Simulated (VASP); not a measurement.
# HBr (Cmc2_1) in VASP: settings compared

One crystal, HBr, is run at these levels: PBEsol, r2SCAN, PBE; tasks: single point.

All numbers are computed with VASP 6.6.1; they aren't measurements. Logs are shortened: lines on timing, memory, paths and dates and some standing lists are left out, and cuts for length are marked.

### 1 The cell of the first run

Symmetry: Cmc2_1, No. 36, orthorhombic system. The conventional cell has a = 6.239 Å, b = 5.469 Å, c = 5.346 Å, α = 90.00°, β = 90.00°, γ = 90.00°. Around H (site symmetry m) lie 1 Br at 1.36 Å. Br (site symmetry m) is surrounded by 1 H at 1.36 Å.

### 2 Single point, PBEsol (functional PBEsol, strained and moved within the space group)

Input file INCAR:

```
ALGO = Normal
EDIFF = 1E-6
ENCUT = 520
GGA = PS
ISIF = 2
ISMEAR = 0
LASPH = True
LCHARG = False
LREAL = False
LWAVE = False
NBANDS = 16
NELM = 100
PREC = Accurate
SIGMA = 0.02
```

Input file KPOINTS:

```
k-points
0
Gamma
  6 6 4
```

Input file POSCAR:

```
HBr
1.0
    3.1193028000     -2.7342800000      0.0000000000
    3.1193028000      2.7342800000      0.0000000000
    0.0000000000      0.0000000000      5.3463244800
H Br
2 2
Direct
    0.9121698476      0.0878301524      0.8083099396
    0.0878301524      0.9121698476      0.3083099396
    0.7629692280      0.2370307720      0.0126900604
    0.2370307720      0.7629692280      0.5126900604
```

Potentials or basis: VASP PAW PBE potentials, release 64 (H, Br).

Started as:

```bash
> cat potpaw_PBE.64/H/POTCAR potpaw_PBE.64/Br/POTCAR > POTCAR
> mpirun -np 1 vasp_std > vasp.out
```

OUTCAR:

```text
EDIFF = 1E-6
   ENCUT = 520
   GGA = PS
   ISIF = 2
   ISMEAR = 0
   LASPH = True
   LREAL = False
   NELM = 100
   PREC = Accurate

 ion  position               nearest neighbor table
   1  0.912  0.088  0.808-   3 1.36
   2  0.088  0.912  0.308-   4 1.36
   3  0.763  0.237  0.013-   1 1.36
   4  0.237  0.763  0.513-   2 1.36

  LATTYP: Found a base centered orthorhombic cell.
 ALAT       =     5.4685600000
 B/A-ratio  =     1.1408132305
 C/A-ratio  =     0.9776475855

  Lattice vectors:

 A1 = (  -3.1193028000,  -2.7342800000,   0.0000000000)
 A2 = (   3.1193028000,  -2.7342800000,   0.0000000000)
 A3 = (   0.0000000000,   0.0000000000,   5.3463244800)

Analysis of symmetry for initial positions (statically):
=====================================================================
 Subroutine PRICEL returns:
 Original cell was already a primitive cell.

 Routine SETGRP: Setting up the symmetry group for a
 base centered orthorhombic supercell.

 Subroutine GETGRP returns: Found  4 space group operations
 (whereof  2 operations were pure point group operations)
 out of a pool of  8 trial point group operations.

The static configuration has the point symmetry C_1h.
 The point group associated with its full space group is C_2v.

Analysis of symmetry for dynamics (positions and initial velocities):
=====================================================================
 Subroutine PRICEL returns:
 Original cell was already a primitive cell.

 Routine SETGRP: Setting up the symmetry group for a
 base centered orthorhombic supercell.

 Subroutine GETGRP returns: Found  4 space group operations
 (whereof  2 operations were pure point group operations)
 out of a pool of  8 trial point group operations.

The dynamic configuration has the point symmetry C_1h.
 The point group associated with its full space group is C_2v.

 Subroutine INISYM returns: Found  4 space group operations
 (whereof  2 operations are pure point group operations),
 and found     1 'primitive' translations

----------------------------------------------------------------------------------------

                                     Primitive cell

  volume of cell :      91.1981

  direct lattice vectors                    reciprocal lattice vectors
     3.119302800 -2.734280000  0.000000000     0.160292229 -0.182863496  0.000000000
     3.119302800  2.734280000  0.000000000     0.160292229  0.182863496  0.000000000
     0.000000000  0.000000000  5.346324480     0.000000000  0.000000000  0.187044390

  length of vectors
     4.148052203  4.148052203  5.346324480     0.243172073  0.243172073  0.187044390

  position of ions in fractional coordinates (direct lattice)
     0.912169848  0.087830152  0.808309940
     0.087830152  0.912169848  0.308309940
     0.762969228  0.237030772  0.012690060
     0.237030772  0.762969228  0.512690060

  ion indices of the primitive-cell ions
   primitive index   ion index
                 1           1
                 2           2
                 3           3
                 4           4

----------------------------------------------------------------------------------------

 KPOINTS: k-points

Automatic generation of k-mesh.
 Grid dimensions read from file:
 generate k-points for:    6    6    4

 Generating k-lattice:

  Cartesian coordinates                     Fractional coordinates (reciprocal lattice)
     0.026715372 -0.030477249  0.000000000     0.166666667  0.000000000  0.000000000
     0.026715372  0.030477249  0.000000000     0.000000000  0.166666667  0.000000000
     0.000000000  0.000000000  0.046761097     0.000000000  0.000000000  0.250000000

  Length of vectors
     0.040528679  0.040528679  0.046761097

  Shift w.r.t. Gamma in fractional coordinates (k-lattice)
     0.000000000  0.000000000  0.000000000

 Subroutine IBZKPT returns following result:
 ===========================================

 Found     39 irreducible k-points:

 Following reciprocal coordinates:
            Coordinates               Weight
  0.000000  0.000000  0.000000      1.000000
  0.166667  0.000000  0.000000      4.000000
  0.333333  0.000000  0.000000      4.000000
  0.500000  0.000000  0.000000      2.000000
  0.166667  0.166667  0.000000      2.000000
  0.333333  0.166667  0.000000      4.000000
[... 16 lines left out ...]
  0.333333  0.333333  0.250000      4.000000
  0.500000  0.333333  0.250000      8.000000
 [... further k-points ...]
   k-points           NKPTS =     39   k-points in BZ     NKDIM =     39   number of bands    NBANDS=     16
   number of dos      NEDOS =    301   number of ions     NIONS =      4
   total plane-waves  NPLWV =  40960
   dimension x,y,z NGX =    32 NGY =   32 NGZ =   40
   dimension x,y,z NGXF=    64 NGYF=   64 NGZF=   80
   ions per type =               2   2
   NGX,Y,Z   is equivalent  to a cutoff of  12.82, 12.82, 12.44 a.u.
   NGXF,Y,Z  is equivalent  to a cutoff of  25.65, 25.65, 24.88 a.u.
 SYSTEM =  unknown system
[... 119 lines left out ...]
      5      -2.7474      2.00000
      6      -2.6221      2.00000
[... 8 lines left out ...]
     15       9.7939      0.00000
     16      10.3202      0.00000

 k-point     6 :       0.3333    0.1667    0.0000
  band No.  band energies     occupation
      1     -16.2494      2.00000
      2     -15.7304      2.00000
      3      -6.8900      2.00000
      4      -6.2187      2.00000
      5      -3.2203      2.00000
      6      -3.0192      2.00000
[... 8 lines left out ...]
     15       9.7650      0.00000
     16      10.1913      0.00000

 k-point     7 :       0.5000    0.1667    0.0000
  band No.  band energies     occupation
      1     -16.1668      2.00000
      2     -15.7842      2.00000
      3      -6.8446      2.00000
      4      -6.1879      2.00000
      5      -3.5440      2.00000
      6      -3.2541      2.00000
[... 8 lines left out ...]
     15       9.1663      0.00000
     16       9.9183      0.00000

 k-point     8 :      -0.3333    0.1667    0.0000
  band No.  band energies     occupation
      1     -16.1927      2.00000
      2     -15.7921      2.00000
      3      -6.8928      2.00000
      4      -6.0825      2.00000
      5      -3.4070      2.00000
      6      -3.2292      2.00000
[... 8 lines left out ...]
     15       8.4931      0.00000
     16       9.4331      0.00000

 k-point     9 :      -0.1667    0.1667    0.0000
  band No.  band energies     occupation
      1     -16.2943      2.00000
      2     -15.7524      2.00000
      3      -6.9822      2.00000
      4      -6.0203      2.00000
      5      -2.9706      2.00000
      6      -2.9571      2.00000
[... 8 lines left out ...]
     15       9.7726      0.00000
     16       9.9417      0.00000
[... 172 lines left out ...]
 k-point    19 :       0.3333    0.1667    0.2500
  band No.  band energies     occupation
      1     -16.1759      2.00000
      2     -15.8089      2.00000
      3      -6.8252      2.00000
      4      -6.3259      2.00000
      5      -3.3618      2.00000
      6      -2.8640      2.00000
[... 8 lines left out ...]
     15       8.7585      0.00000
     16      10.2077      0.00000

 k-point    20 :       0.5000    0.1667    0.2500
  band No.  band energies     occupation
      1     -16.1099      2.00000
      2     -15.8389      2.00000
      3      -6.8440      2.00000
      4      -6.3799      2.00000
      5      -3.4448      2.00000
      6      -3.0164      2.00000
[... 8 lines left out ...]
     15       8.8187      0.00000
     16      10.1863      0.00000

 k-point    21 :      -0.3333    0.1667    0.2500
  band No.  band energies     occupation
      1     -16.1334      2.00000
      2     -15.8496      2.00000
      3      -6.8817      2.00000
      4      -6.3306      2.00000
      5      -3.2216      2.00000
      6      -3.0059      2.00000
[... 8 lines left out ...]
     15       8.9927      0.00000
     16      10.2351      0.00000

 k-point    22 :      -0.1667    0.1667    0.2500
  band No.  band energies     occupation
      1     -16.2178      2.00000
      2     -15.8345      2.00000
      3      -6.9098      2.00000
      4      -6.2275      2.00000
      5      -2.9423      2.00000
      6      -2.8512      2.00000
[... 8 lines left out ...]
     15       9.7584      0.00000
     16      10.5393      0.00000

 k-point    23 :       0.3333    0.3333    0.2500
  band No.  band energies     occupation
      1     -16.1290      2.00000
      2     -15.7872      2.00000
      3      -6.7377      2.00000
      4      -6.4099      2.00000
      5      -3.5624      2.00000
      6      -2.9621      2.00000
[... 8 lines left out ...]
     15       9.7243      0.00000
     16      10.0559      0.00000

 k-point    24 :       0.5000    0.3333    0.2500
  band No.  band energies     occupation
      1     -16.0812      2.00000
      2     -15.7994      2.00000
      3      -6.7456      2.00000
      4      -6.4326      2.00000
      5      -3.6640      2.00000
      6      -3.1639      2.00000
[... 8 lines left out ...]
     15       9.9752      0.00000
     16      10.7930      0.00000

 [... further k-points ...]
[... 5 lines left out ...]
  --------------------------------------------------------------------------------------
  -------------------------------------------------------------------------------------
  Total        0.0964910      2.6996712      4.6641830      0.0000000      0.0000000      0.0000000
  in kB        1.6951641     47.4280886     81.9408249      0.0000000      0.0000000      0.0000000
  external PRESSURE =      43.6880258 kB  Pullay stress =       0.0000000 kB

 VOLUME and BASIS-vectors are now :
 -----------------------------------------------------------------------------
  energy-cutoff  :      520.00
  volume of cell :       91.20
      direct lattice vectors                 reciprocal lattice vectors
     3.119302800 -2.734280000  0.000000000     0.160292229 -0.182863496  0.000000000
     3.119302800  2.734280000  0.000000000     0.160292229  0.182863496  0.000000000
     0.000000000  0.000000000  5.346324480     0.000000000  0.000000000  0.187044390

 POSITION                                       TOTAL-FORCE (eV/Angst)
 -----------------------------------------------------------------------------------
      3.11930     -2.25398      4.32149         0.000000     -1.564425     -1.997281
      3.11930      2.25398      1.64832         0.000000      1.564425     -1.997281
      3.11930     -1.43806      0.06785         0.000000      1.637474      1.997281
      3.11930      1.43806      2.74101         0.000000     -1.637474      1.997281
 -----------------------------------------------------------------------------------
    total drift:                               -0.000000     -0.000000     -0.000504

  FREE ENERGIE OF THE ION-ELECTRON SYSTEM (eV)
  ---------------------------------------------------
  free  energy   TOTEN  =       -10.9912739272 eV

  energy  without entropy=      -10.9912739272  energy(sigma->0) =      -10.99127393
```

It took 18 s on 1 thread of Intel Xeon 6975P-C (Granite Rapids), shared host; peak memory 0.21 GiB.

Results:

- Free energy: -10.9913 eV
- Pressure: 4.4 GPa
- Largest force: 2.583 eV/Å
- Band gap on the k mesh: 4.86 eV, direct

Forces on the atoms (eV/Å):
```
H    0.000 -1.564 -1.997
H    0.000  1.564 -1.997
Br   0.000  1.637  1.997
Br   0.000 -1.637  1.997
```

Stress tensor (GPa, compression positive):
```
0.17 0.00 0.00
0.00 4.74 0.00
0.00 0.00 8.19
```

Caveat: the PAW data sets were made with another functional, which shifts forces and pressure a little.

### 3 Single point, r2SCAN (functional r2SCAN, strained and moved within the space group)

Input file POSCAR:

```
HBr
1.0
    3.0981582000     -2.7539184000      0.0000000000
    3.0981582000      2.7539184000      0.0000000000
    0.0000000000      0.0000000000      5.6840065800
H Br
2 2
Direct
    0.9250000000      0.0750000000      0.8210000000
    0.0750000000      0.9250000000      0.3210000000
    0.7500000000      0.2500000000      0.0000000000
    0.2500000000      0.7500000000      0.5000000000
```

Input file INCAR.step1:

```
SYSTEM = HBr
  PREC = Accurate
  ENCUT = 520
  ISMEAR = 0
  SIGMA = 0.02
  LREAL = .FALSE.
  LASPH = .TRUE.
  NELM = 100
  NBANDS = 16
  GGA = PE
  ALGO = Normal
  EDIFF = 1E-4
  LWAVE = .TRUE.
  LCHARG = .FALSE.
```

Input file INCAR.step2:

```
SYSTEM = HBr
  PREC = Accurate
  ENCUT = 520
  EDIFF = 1E-6
  ISMEAR = 0
  SIGMA = 0.02
  LREAL = .FALSE.
  LASPH = .TRUE.
  NELM = 100
  ALGO = Normal
  ISIF = 2
  LWAVE = .FALSE.
  LCHARG = .FALSE.
  METAGGA = R2SCAN
  LMIXTAU = .TRUE.
  NBANDS = 16
  ISTART = 1
```

Input file KPOINTS:

```
regular mesh
0
G
  6 6 4
  0 0 0
```

Potentials or basis: VASP PAW PBE potentials, release 64 (H, Br).

Started as:

```bash
> cat potpaw_PBE.64/H/POTCAR potpaw_PBE.64/Br/POTCAR > POTCAR
> cp INCAR.step1 INCAR
> mpirun -np 1 vasp_std > vasp.out
> cp INCAR.step2 INCAR
> mpirun -np 1 vasp_std > vasp.out
```

Wall time 66 s (1 thread of Intel Xeon 6975P-C (Granite Rapids), shared host); peak memory 0.23 GiB.

Results (log left out):

| Item | Value |
| --- | --- |
| Free energy | -34.4784 eV |
| Pressure | 1.4 GPa |
| Largest force | 0.926 eV/Å |
| Band gap on the k mesh | 5.32 eV, direct |

Forces in eV/Å, atoms in the order of the input:
```
H    0.000 -0.637 -0.658
H    0.000  0.637 -0.658
Br   0.000  0.651  0.658
Br   0.000 -0.651  0.658
```

Stress tensor (GPa, compression positive):
```
0.05 0.00 0.00
0.00 1.93 0.00
0.00 0.00 2.07
```

Levels at points of the mesh, in eV from the valence-band top:
```csv
k point,band 6,band 7,band 8,band 9,band 10,band 11
"(0.00, 0.00, 0.00)",-0.48,-0.43,0.00,5.32,6.77,7.54
"(0.50, 0.00, 0.00)",-1.20,-0.46,-0.40,7.25,7.43,9.32
"(0.50, 0.50, 0.00)",-1.00,-0.74,-0.59,5.88,6.01,7.45
"(0.00, 0.00, 0.50)",-0.82,-0.25,-0.25,7.38,7.38,8.43
"(0.50, 0.00, 0.50)",-1.06,-0.29,-0.29,6.37,6.37,9.24
"(0.50, 0.50, 0.50)",-1.25,-1.07,-1.07,7.05,7.05,9.12
```

Caveat: the PAW data sets were made with another functional, which shifts forces and pressure a little.

### 4 Single point, PBE (strained and moved within the space group)

Input file INCAR:

```
PREC     = Accurate       # precision mode
ENCUT    = 520            # plane-wave cutoff, eV
EDIFF    = 1E-7           # SCF threshold, eV
ISMEAR   = 0              # smearing method
SIGMA    = 0.02           # smearing width, eV
LREAL    = F              # projectors in reciprocal space
LASPH    = T              # aspherical terms in the spheres
NELM     = 100            # most SCF steps
ALGO     = Normal         # electronic algorithm
ISIF     = 2              # what is computed and relaxed
LWAVE    = F              # write WAVECAR
LCHARG   = F              # write CHGCAR
GGA      = PE             # functional
NBANDS   = 16             # bands
```

Input file KPOINTS:

```
Automatic mesh
0
Gamma
  6 6 4
```

Input file POSCAR:

```
HBr
1.0
    3.0822156000     -2.7356672000      0.0000000000
    3.0822156000      2.7356672000      0.0000000000
    0.0000000000      0.0000000000      5.4821271400
H Br
2 2
Direct
    0.9209739618      0.0790260382      0.8247077613
    0.0790260382      0.9209739618      0.3247077613
    0.7460842637      0.2539157363     -0.0037077613
    0.2539157363      0.7460842637      0.4962922387
```

Started as:

```bash
> cat potpaw_PBE.64/H/POTCAR potpaw_PBE.64/Br/POTCAR > POTCAR
> mpirun -np 1 vasp_std > vasp.out
```

It took 20 s on 1 thread of Intel Xeon 6975P-C (Granite Rapids), shared host; peak memory 0.21 GiB.

The run converged. Its results:

```
Free energy            : -10.6880 eV
Pressure               : 5.7 GPa
Largest force          : 3.072 eV/Å
Band gap on the k mesh : 4.94 eV, direct
```

Forces in eV/Å, atoms in the order of the input:
```
H    0.000 -2.181 -2.146
H    0.000  2.181 -2.146
Br   0.000  2.198  2.146
Br   0.000 -2.198  2.146
```

Stress tensor (GPa, compression positive):
```
1.01 0.00 0.00
0.00 8.07 0.00
0.00 0.00 7.96
```

Levels at points of the mesh, in eV from the valence-band top:
| k point | band 5 | band 6 | band 7 | band 8 | band 9 | band 10 | band 11 | band 12 |
| --- | --- | --- | --- | --- | --- | --- | --- | --- |
| (0.00, 0.00, 0.00) | -0.70 | -0.55 | -0.42 | 0.00 | 4.94 | 6.53 | 6.97 | 8.10 |
| (0.50, 0.00, 0.00) | -1.40 | -1.26 | -0.52 | -0.45 | 7.13 | 7.39 | 8.65 | 8.78 |
| (0.50, 0.50, 0.00) | -1.92 | -1.02 | -0.75 | -0.56 | 5.57 | 5.74 | 6.91 | 8.11 |
| (0.00, 0.00, 0.50) | -0.91 | -0.91 | -0.28 | -0.28 | 7.15 | 7.15 | 8.17 | 8.17 |
| (0.50, 0.00, 0.50) | -1.11 | -1.11 | -0.30 | -0.30 | 6.10 | 6.10 | 8.62 | 8.62 |
| (0.50, 0.50, 0.50) | -1.32 | -1.32 | -1.13 | -1.13 | 6.95 | 6.95 | 8.76 | 8.76 |

Caveat: forces of over 1 eV/Å show positions far from the minimum, so gaps and moduli don't describe the material at rest.

### 5 The runs side by side

```tsv
level	cell	gap on the mesh (eV)	pressure (GPa)	largest force (eV/Å)
PBEsol	functional PBEsol, strained and moved within the space group	4.86	4.4	2.58
r2SCAN	functional r2SCAN, strained and moved within the space group	5.32	1.4	0.93
PBE	strained and moved within the space group	4.94	5.7	3.07
```

Alike in all rows: task single point; potentials or basis VASP PAW PBE potentials, release 64 (H, Br); no spin polarisation; k mesh 6 × 6 × 4; cutoff (eV) 520; smearing gaussian 0.02 eV.

Caveats: the PAW data sets were made with another functional, which shifts forces and pressure a little (some runs); forces of over 1 eV/Å show positions far from the minimum, so gaps and moduli don't describe the material at rest (some runs).

Total energies depend on the potentials used, so only differences within one code and one set of settings carry meaning.
